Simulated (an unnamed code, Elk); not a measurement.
Files that Elk wrote for BeNi, in atomic units. Method: DFT, PBE, all-electron APW+lo, Dirac cores, scalar-relativistic bands (Elk 11.2.3 with local patches).

```
CELL_PARAMETERS angstrom
2.58700 0.00000 0.00000
0.00000 2.58700 0.00000
0.00000 0.00000 2.58700
ATOMIC_POSITIONS crystal
Be 0.00000 0.00000 0.00000
Ni 0.50000 0.50000 0.50000
```

The cell is the one relaxed in the Materials Project (mp-1033), not relaxed further here; entries there can be hypothetical.

Settings: a Γ-centred 11×11×11 k mesh, Fermi–Dirac smearing of 0.0544 eV, R·Kmax = 8 on the mean sphere radius, lmax = 10, no spin polarisation; the unnamed code's LAPW agrees with Elk's plain run of this crystal in finding no gap (where the two part, Elk's levels and gaps are left out).

Spin polarisation is left out, and whether a magnetic state lies lower isn't shown here.

LINENGY.OUT

```
Species : 1 (Be), atom : 1
 APW functions :
  l = 0, energy derivative = 0 :   0.1500000000    
  l = 1, energy derivative = 0 :   0.1500000000    
  l = 2, energy derivative = 0 :   0.1500000000    
  l = 3, energy derivative = 0 :   0.1500000000    
  l = 4, energy derivative = 0 :   0.1500000000    
  l = 5, energy derivative = 0 :   0.1500000000    
  l = 6, energy derivative = 0 :   0.1500000000    
  l = 7, energy derivative = 0 :   0.1500000000    
  l = 8, energy derivative = 0 :   0.1500000000    
  l = 9, energy derivative = 0 :   0.1500000000    
  l = 10, energy derivative = 0 :   0.1500000000    
 local-orbital functions :
  l.o. = 1, l = 0, energy derivative = 0 :   0.1500000000    
  l.o. = 1, l = 0, energy derivative = 1 :   0.1500000000    
  l.o. = 2, l = 1, energy derivative = 0 :   0.1500000000    
  l.o. = 2, l = 1, energy derivative = 1 :   0.1500000000    
  l.o. = 3, l = 1, energy derivative = 0 :   0.1500000000    
  l.o. = 3, l = 1, energy derivative = 1 :   0.1500000000    
  l.o. = 3, l = 1, energy derivative = 2 :   0.1500000000    
Species : 2 (Ni), atom : 1
 APW functions :
  l = 0, energy derivative = 0 :   0.1500000000    
  l = 1, energy derivative = 0 :   0.1500000000    
  l = 2, energy derivative = 0 :   0.1500000000    
  l = 3, energy derivative = 0 :   0.1500000000    
  l = 4, energy derivative = 0 :   0.1500000000    
  l = 5, energy derivative = 0 :   0.1500000000    
  l = 6, energy derivative = 0 :   0.1500000000    
  l = 7, energy derivative = 0 :   0.1500000000    
  l = 8, energy derivative = 0 :   0.1500000000    
  l = 9, energy derivative = 0 :   0.1500000000    
  l = 10, energy derivative = 0 :   0.1500000000    
 local-orbital functions :
  l.o. = 1, l = 0, energy derivative = 0 :   0.1500000000    
  l.o. = 1, l = 0, energy derivative = 1 :   0.1500000000    
  l.o. = 2, l = 1, energy derivative = 0 :   0.1500000000    
  l.o. = 2, l = 1, energy derivative = 1 :   0.1500000000    
  l.o. = 3, l = 2, energy derivative = 0 :   0.1500000000    
  l.o. = 3, l = 2, energy derivative = 1 :   0.1500000000    
  l.o. = 4, l = 1, energy derivative = 0 :   0.1500000000    
  l.o. = 4, l = 1, energy derivative = 0 :   -2.018314507    
  l.o. = 5, l = 2, energy derivative = 0 :   0.1500000000    
  l.o. = 5, l = 2, energy derivative = 0 :   0.2823123304    
  l.o. = 6, l = 2, energy derivative = 0 :   0.1500000000    
  l.o. = 6, l = 2, energy derivative = 1 :   0.1500000000    
  l.o. = 6, l = 2, energy derivative = 2 :   0.1500000000
```

EVALCORE.OUT

```
Species :    1 (Be), atom :    1
 n =  1, l =  0, k =  1 :   -3.324545607    
Species :    2 (Ni), atom :    1
 n =  1, l =  0, k =  1 :   -301.1214228    
 n =  2, l =  0, k =  1 :   -35.46507045    
 n =  2, l =  1, k =  1 :   -30.85720768    
 n =  2, l =  1, k =  2 :   -30.21463079    
 n =  3, l =  0, k =  1 :   -3.473808303
```

(1) The reference level, the Fermi level, lies at 0.33475 Ha. How far below it, in eV, is the 1s level of the first atom?

## Answers

(1) 99.57 eV.

Wall-clock times with 2 atoms in the input: unnamed code, 10 s, on one thread (processor not recorded). The unnamed code was a development build.
